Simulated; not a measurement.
**C: the effect of functional**

Crystal: C.

```
C
1.0
     2.16904   -1.25237    0.00000
     2.16904    1.25237    0.00000
    -1.40612    0.00000    3.57153
C
2
Direct
  0.16664 0.16664 0.99991
  0.83336 0.83336 0.00009
```

This is a stacking variant of graphite.

The cell isn't the ideal one: volume scaled by 1.06.

Alike in all runs:

* Program: an electronic-structure code
* Task: single point
* Potentials or basis: all-electron LAPW, scalar-relativistic
* Basis error allowed: 0.001 eV/atom
* k mesh: 13 × 13 × 8
* Occupations: fermi-dirac, width 0.05 eV
* Spin: no spin polarisation

| functional | cutoff | gap on the mesh (eV) | pressure (GPa) |
| --- | --- | --- | --- |
| LDA | 513 eV (chosen from the basis error) | ? | ? |
| PBEsol | 509 eV (chosen from the basis error) | 0.90 | -13.4 |
| r2SCAN | 509 eV (chosen from the basis error) | 0.97 | -14.8 |

**Question.** What does the run with functional LDA give?

**Answer.** gap on the mesh 0.88 eV; pressure -17.9 GPa.

Caveats: an odd mesh through Γ misses points on the zone boundary, where band edges often lie; this functional lacks dispersion, which binds the layers, so the pressure and a relaxed spacing across them are unreliable (some runs).

Wall-clock times with 2 atoms in the input: LDA single point, 73 s; PBEsol single point, 74 s; r2SCAN single point, 77 s. They ran on one thread of Intel Xeon at 2.5 GHz (Skylake/Cascade Lake). The times give a sense of scale, and aren't a controlled comparison. The hosts were shared, and the program was a development build.
